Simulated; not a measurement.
The calculation used an electronic-structure code, DFT PBE, scalar-relativistic, plane waves, PAW. All cells share a 420 eV cutoff and Γ-centred k meshes spaced at most about 0.3 Å⁻¹ (about 0.25 or finer for metals, 2π included). No spin polarisation.

Temperature and zero-point effects are left out.

Two relaxed structures of Cr3Ge:

A.

Space group Pm-3m (No. 221). a = 3.663 Å, b = 3.663 Å, c = 3.663 Å, α = 90.00°, β = 90.00°, γ = 90.00°
```tsv
atom	site	symmetry	x	y	z
Cr	3c	4/mm.m	0.0000	0.5000	0.5000
Ge	1a	m-3m	0.0000	0.0000	0.0000
```

B.

Space group Pm-3n (No. 223). a = 4.583 Å, b = 4.583 Å, c = 4.583 Å, α = 90.00°, β = 90.00°, γ = 90.00°
| atom | site | symmetry | x | y | z |
| --- | --- | --- | --- | --- | --- |
| Cr | 6c | -4m.2 | 0.2500 | 0.0000 | 0.5000 |
| Ge | 2a | m-3. | 0.0000 | 0.0000 | 0.0000 |

Question: Which form is favoured at zero pressure, and by what margin per atom?

Answer: B is lower, by 269 meV/atom. A has the Cu3Au (L1_2) type, space group Pm-3m (No. 221), 12.3 Å³/atom and no gap on its mesh; B has the A15 type, space group Pm-3n (No. 223), 12.0 Å³/atom and no gap. Counting Cr atoms around Ge (those within 1.25 times the shortest such distance or 1.15 times the sum of covalent radii), A and B both have Ge 12. Origin: A, invented; B, reached from a Materials Project cell.

A magnetic state wasn't ruled out in cells without spin, among them Pm-3m, Pm-3n. Cells relaxed within their symmetry can be saddle points.
